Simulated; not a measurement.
# Ti2C: energy along a strain

Ti2C, R-3m, a = 3.053 Å, c = 14.318 Å. The structure is a Materials Project entry; whether it is the stable form wasn't checked. The program: PBEsol, PAW, 420 eV, Γ-centred 18×18×18 mesh on 3 atoms, Gaussian smearing 0.15 eV; no spin polarisation. Cell vectors (Å): 1.526 0.881 4.773; -1.526 0.881 4.773; 0.000 -1.763 4.773. The cell is strained by x per cent times the pattern (0 1 0 0 0 0) in the order xx yy zz yz xz xy (engineering shears), with fractional coordinates held. y is the free energy over the start, V0 = 12.840 Å³/atom.

```
x (%) y (meV/atom)
-4.00             ?
-3.00         14.31
-2.00          6.24
 0.00          0.00
 1.00          1.44
 3.00         12.54
 4.00         21.85
```

Q: Fit y = c2 x² + c3 x³ to the other rows, get the stiffness along the pattern, and predict the missing energy.

A: Least squares on the rows shown. y = 1.4933 x² − 0.032163 x³. The clamped-ion stiffness p·C·p = 2 × 14.93 eV × 160.2 / 12.840 Å³ = 373 GPa, which is C22 in these axes. At x = -4.00 the fit asked for gives 25.95 meV/atom. The run gave 25.94 meV/atom, so the fit is 0.01 meV/atom too high, within the rms miss on the fitted rows (0.02 meV/atom).

Run times: 7 of the runs behind this (PBEsol single point; inputs of 3 atoms) needed 13 s to 1.8 min of wall time each (median 1.7 min), on 1 to 2 threads of Arm Neoverse V2 or Intel Xeon at 2.5 GHz (Skylake/Cascade Lake). The hosts were shared, so the times are rough. The program was a development build.
